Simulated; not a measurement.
# Structures of Nb₂C: which is lowest?

Plane-wave DFT with scalar-relativistic PAW potentials, cutoff 420 eV, Γ-centred meshes chosen by cell and gap, Gaussian smearing with energies taken to zero width. Every cell was relaxed (cell and atoms) in a run of its own, within the symmetry of its start. Functional: PBEsol.

Relaxed structures (starts from databases or built by putting these elements on another compound's sites):
A. I4/mcm, 6 atoms in the computed cell, a = 5.470 Å, c = 5.099 Å; sites (symmetry × multiplicity) Nb m.2m × 8, C 422 × 4; start: built
B. P-3m1, 3 atoms in the computed cell, a = 3.110 Å, c = 4.947 Å; sites (symmetry × multiplicity) Nb 3m. × 2, C -3m. × 1; start: database

Q: Rank them by energy. Could pressure change the order?

A:
| structure | group | E − E(lowest) (meV/atom) | V (Å³/atom) | gap on mesh (eV) |
| --- | --- | --- | --- | --- |
| B | P-3m1 | 0.0 | 13.81 | 0.00 |
| A | I4/mcm | 321 | 12.72 | 0.00 |

B is lowest, 321 meV/atom under A. A is denser by 1.10 Å³/atom, so pressure favours it: ΔE/ΔV, with ΔE in eV and 1 eV/Å³ = 160.2 GPa, gives about 47 GPa for equal enthalpy if both cells were rigid; at such pressures compression changes ΔV much, so this is a scale only. Other structures may lie lower than all of these, and vibrations aren't counted.

Cost: of two timed runs behind this (PBEsol cell relaxation; inputs of 3 to 6 atoms), the shorter took 38 s of wall time and the longer 79 s, on one thread of Intel Xeon Platinum 8488C (Sapphire Rapids), where recorded. Some hosts were shared with other jobs. The program was a development build.
